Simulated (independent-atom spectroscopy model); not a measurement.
Simulated without chemical shifts from Dirac-Slater cross sections, dipole angular factors and TPP-2M paths; analyser transmission is flat. The TPP-2M gap parameter is set to 0, which shortens the paths if the solid is an insulator. At this photon energy non-dipole terms are ignored and TPP-2M is extrapolated. Listed are full shells bound by more than 14 eV, with kinetic energy above 150 eV and area above 1 % of the strongest (a doublet is listed only if both partners pass the cuts on binding and kinetic energy, and then whole if its stronger partner passes 1 %); Auger lines and the 2s levels of N, O and F are left out, and shallow levels are bands in real solids. Conditions: photon energy 5414.7 eV, 60° between source and analyser; density 3.457 g/cm³.

**Question.** Every element of the compound shows at least one peak. Which elements are present, and in what ratio?

```
binding energy (eV)  relative intensity
               34.8                 1.9
              120.8                 4.8
              124.9                 2.6
              180.1                 5.9
              294.6                 4.7
              297.3                 2.4
              378.6                15.1
              685.4                40.0
             1217.0                31.1
             1248.1                16.7
             1414.6                30.9
             3608.4               100.0
```

In this model the signal per atom, relative to the largest, is 1.00 for the peak at 3608.4, 0.622 for the peak at 1217.0, 0.133 for the peak at 685.4.

**Answer.** K₂GeF₆. Assignments: 34.8 K 3s, 120.8 Ge 3p3/2, 124.9 Ge 3p1/2, 180.1 Ge 3s, 294.6 K 2p3/2, 297.3 K 2p1/2, 378.6 K 2s, 685.4 F 1s, 1217.0 Ge 2p3/2, 1248.1 Ge 2p1/2, 1414.6 Ge 2s, 3608.4 K 1s. Intensity over signal per atom gives K 100.0/1.00 ≈ 100, Ge 31.1/0.622 ≈ 50, F 40.0/0.133 ≈ 300, in the ratio 2 : 1 : 6.
